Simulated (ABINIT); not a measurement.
Wanted: the native input for an ABINIT 10.8.3 (patched build) run.

```yaml
Task: single point
Functional: PBEsol
Potentials_or_basis: PseudoDojo NC SR PBEsol v0.4.1 standard
Cutoff: 1170 eV
k_mesh: 9 × 9 × 5
Occupations: fermi-dirac, width 0.05 eV
Spin: no spin polarisation
```

TiSeS:

```
CELL_PARAMETERS angstrom
3.48827 0.00000 0.00000
-1.74413 3.02093 0.00000
0.00000 0.00000 6.18189
ATOMIC_POSITIONS crystal
Se 0.66713 0.32169 0.24396
Ti 0.32515 0.65687 0.99346
S 0.01383 0.02434 0.77110
```

The cell comes from a database or a generator and needn't be the stable form of this composition.

The cell isn't the ideal one: atoms moved at random, drawn with an rms of 0.05 Å.

The input as run:

run.abi

```
# Pseudopotentials
pp_dirpath "./"
pseudos "Se.upf, Ti.upf, S.upf"

# Structure
acell 3.4882679803 3.4882679802 6.18189375 Angstrom
rprim
     1.0000000000     0.0000000000     0.0000000000
    -0.5000000000     0.8660254038     0.0000000000
     0.0000000000     0.0000000000     1.0000000000
ntypat 3
znucl 34 22 16
natom 3
typat 1 2 3
xred
     0.6671300000     0.3216940000     0.2439620000
     0.3251480000     0.6568700000     0.9934580000
     0.0138260000     0.0243400000     0.7710970000
chkprim 0
chksymtnons 0
tolsym 1.0e-6

# Plane-wave basis
ecut 43.0

# k points
kptopt 1
ngkpt 9 9 5
nshiftk 1
shiftk 0.0 0.0 0.0

# Exchange and correlation
ixc -116133

# Bands and occupations
nband 21
occopt 3
tsmear 0.00183747

# SCF cycle
nstep 100
tolvrs 1.0e-10

# Output
iomode 3
prtwf 0
prteig 0
prtebands 0
prtden 1
prtvha 1
prtvclmb 1
prtpot 1
prtelf 1
```

Potentials or basis: PseudoDojo NC SR PBEsol v0.4.1 standard.

Command:

```console
$ abinit run.abi > log 2>&1
```

It gave:

```yaml
Pressure: -2.5 GPa
Largest_force: 0.641 eV/Å
Band_gap_on_the_k_mesh: none (metal or under the smearing width)
Valence_electrons_inside_the_program's_atomic_spheres: Se 13.25; Ti 9.44; S 3.89
```

Wall time 21 min on 1 thread of Arm Neoverse V2, on a shared host, peak memory 0.47 GiB.
